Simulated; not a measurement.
Crystal: BaO2.

```xyz
3
Lattice="-1.9008 1.9008 3.3893 1.9008 -1.9008 3.3893 1.9008 1.9008 -3.3893" Properties=species:S:1:pos:R:3 pbc="T T T"
Ba    0.0000    0.0000    0.0000
O     0.0000    0.0000    4.1302
O     0.0000    0.0000    2.6484
```

A run of the program on this cell left the log below. Logs are shortened: lines on timing, memory, paths and dates and some standing lists are left out, and cuts for length are marked.

```text
Warning: RAYON_NUM_THREADS=2 ignored (pool sized by the plan → 2); use --threads N
Engine: dft, x86_64-unknown-linux-gnu
Pseudopotentials: kind: paw
Pseudopotential: Ba, paw, valence charge 10, recommended cutoff 420 eV (normal), Ba.paw
Pseudopotential: O, paw, valence charge 6, recommended cutoff 420 eV (normal), O.paw
Functional definition: PBE
  parameter kappa = 0.804
  parameter beta = 0.06672455060314922
  exchange = pbe_x(kappa = kappa, mu = beta*pi^2/3)
  correlation = pbe_c(beta = beta)
Crystal: 3 atoms, lattice volume = 48.983 Å³
Basis set: ecut = 420 eV, 959 PW (Γ), exchange–correlation on 60×60×60 points (8 copies of the dense FFT grid, shifted against one another)
Bands: 15, of which v1, the nominal top of the filled ones, is band 11 counted from 1 (10 counted from 0)
Symmetry: 16 space group operations
Space group: I4/mmm (ITA 139), of the structure as read, at distance tolerance 3.7e-5 Å
k-points: 102 of 1000
Non-local potential: Ba, projectors of the file, l = 0: 3, l = 1: 2, l = 2: 2, l = 3: 2
Non-local potential: O, projectors of the file, l = 0: 2, l = 1: 2, l = 2: 1
PAW form: soft (Blöchl's): semilocal exchange-correlation on the pseudo side does not see the compensation charge
PAW one-centre angular grid: Ba, 194 points (default); XC on 64 Gauss nodes
PAW one-centre angular grid: O, 110 points (default); XC on 64 Gauss nodes
Initial density: superposition of atomic densities (neutral atoms: chi_scale 0, normalization atom), corrected by the library's trained network
Initial wavefunctions: pseudopotential atomic-orbital guess
Functional: x = pbe(κ = 0.804, μ = 0.2195149727645171), c = pbe(β = 0.06672455060314922)
SCF iter   1: F=—  HF=-7085.103644 eV  |F-HF|=—  |Δ(HF+E_count)|=         —  Δρ=2.65e-3  dr2=1.88e-3  ethr=1.77e-3  ⟨swp⟩=8.4  Hψ=11447  notcnv=0
preconditioner: auto → none  [insulator: Δε(μ)=2.246 eV  Ē_g=13.994 eV  σ=0.020 eV  W_gap=1.00  n_scr=14 (ndim 8)  ℏωp=23.7 eV  f_vac=0.009  D(μ)=0.00/eV (n_scr^D=0)  ε∞_Penn≈3.9]
SCF iter   2: F=—  HF=-7085.104835 eV  |F-HF|=—  |Δ(HF+E_count)|=   1.19e-3  Δρ=1.43e-3  dr2=6.35e-4  ethr=8.52e-6  ⟨swp⟩=2.6  Hψ=3592  notcnv=0
SCF iter   3: F=—  HF=-7085.105451 eV  |F-HF|=—  |Δ(HF+E_count)|=   6.16e-4  Δρ=9.70e-4  dr2=3.86e-4  ethr=2.89e-6  ⟨swp⟩=2.2  Hψ=2967  notcnv=0
SCF iter   4: F=—  HF=-7085.105355 eV  |F-HF|=—  |Δ(HF+E_count)|=   9.63e-5  Δρ=2.59e-4  dr2=2.25e-5  ethr=1.76e-6  ⟨swp⟩=2.0  Hψ=2038  notcnv=0
SCF iter   5: F=—  HF=-7085.105335 eV  |F-HF|=—  |Δ(HF+E_count)|=   2.01e-5  Δρ=5.82e-5  dr2=1.79e-6  ethr=1.02e-7  ⟨swp⟩=2.2  Hψ=2499  notcnv=0
SCF iter   6: F=—  HF=-7085.105335 eV  |F-HF|=—  |Δ(HF+E_count)|=   2.45e-7  Δρ=1.92e-5  dr2=2.34e-7  ethr=8.12e-9  ⟨swp⟩=2.1  Hψ=2046  notcnv=0
SCF iter   7: F=-7085.105334 eV  HF=-7085.105335 eV  |F-HF|=1.96e-8  |Δ(HF+E_count)|=   3.71e-8  Δρ=6.53e-6  dr2=2.54e-8  ethr=4.55e-10  ⟨swp⟩=4.8  Hψ=6627  notcnv=0
SCF 1 converged in 7 iterations: F = -7085.105334 eV  dr2 = 2.54e-8
  greatest PAW one-centre occupation: 0.954 electrons in one spin orbital (limit 2), on the Ba atom at site 0 (counted from 0), in its partial waves of l = 0
SCF converged after 7 iterations
Free energy (F): -7085.105334 eV
Harris-Foulkes:  -7085.105335 eV  (|F-HF|=1.96e-8)
Internal energy: -7085.105334 eV  (E = F + TS)
E sigma→0 (E₀):  -7085.105334 eV
Fermi energy:    9.923956 eV
--- Per-component energies (eV) ---
  E_band       = -26.027025
  E_kinetic    = 519.169382
  E_local      = -955.252063  (includes V_loc(G=0)·N_el)
  E_nonlocal   = 153.477054
  E_hartree    = 344.129783
  E_xc         = -317.234153
  E_vxc        = -325.987865  (∫ρ·V_xc dr)
  E_paw        = -5540.746956  (= ΣΔE_a)
  E_vpaw       = -105.702736  (= ΣTr[D̂ρ^β])
  E_aug_tail   = 0.004807  (compensation charges beyond the density's cutoff)
  E_ewald      = -1288.653188
  E_smearing   = -0.000000  (= −TS)
  E_closure    = -0.000000  (closes the sum)
  Σ components = -7085.105334   (vs F -7085.105334, Δ=0.00e0)
--- Forces (eV/Å), atoms counted from 1 ---
  atom   1  Ba     0.00000000     0.00000000    -0.00000000
  atom   2  O     -0.00000000     0.00000000     0.07244505
  atom   3  O      0.00000000     0.00000000    -0.07244505
  max |Σ_I F_I| component: 1.39e-17 eV/Å
--- Stress (GPa, compression-positive) ---
        2.520249       0.000000       0.000000
        0.000000       2.520249       0.000000
        0.000000       0.000000       3.707362
  P = ⅓ Tr σ = 2.9160 GPa (29.160 kbar)
--- Band table (eV; the first three rows and the last of 102) ---
  k-point 0: bands = ["-17.3910", "-11.8571", "-5.5879", "-2.0935", "-2.0878", "-2.0878", "2.4968", "5.2683", "5.2683", "7.6314", "7.6314", "12.2212", "13.5611", "13.9341", "16.1703"]
  k-point 1: bands = ["-17.3485", "-11.9175", "-5.6196", "-2.1846", "-2.0905", "-2.0092", "2.5451", "4.8378", "5.2889", "7.5099", "7.8319", "12.6535", "13.9030", "14.0881", "15.8369"]
  k-point 2: bands = ["-17.2406", "-12.0414", "-5.7120", "-2.4276", "-2.0499", "-2.0288", "2.6795", "4.2927", "5.3629", "7.2109", "8.2731", "13.8221", "13.8393", "14.9365", "15.4829"]
  k-point 101: bands = ["-17.1936", "-11.9867", "-6.7497", "-2.3601", "-2.3601", "-1.3696", "3.4629", "5.2973", "5.2973", "8.7915", "8.7915", "11.0563", "13.1496", "14.8498", "16.8975"]
```

Problem. Write the input and the command behind it.

Solution. Single point with PBE, no spin polarisation. The files as run (others can give the same):

input.yaml
```yaml
crystal:
  lattice:
    - [-1.9008, 1.9008, 3.3893]
    - [1.9008, -1.9008, 3.3893]
    - [1.9008, 1.9008, -3.3893]
  atoms:
    - { symbol: Ba, position: [0.0, 0.0, 0.0] }
    - { symbol: O, position: [0.6093, 0.6093, 0.0] }
    - { symbol: O, position: [0.3907, 0.3907, 0.0] }
hamiltonian:
  xc: pbe
  pseudopotentials: { kind: paw }
kpoints:
  mp_grid: { grid: [10, 10, 10] }
scf:
  occupations: { method: gaussian, width: 0.02 }
output:
  forces: true
  stress: true
  eigenvalues: true
```

Potentials or basis: built-in PAW.
The run is started by
```bash
$ dft run input.yaml --threads 2 --pin off --max-ram 5632MiB --backend cpu --events-out ev --progress --plain --runs-dir out
```

Caveat: the pressure holds a Pulay correction of +0.5 GPa for the finite cutoff; spin-orbit coupling is left out, which moves the levels of the heavy elements.
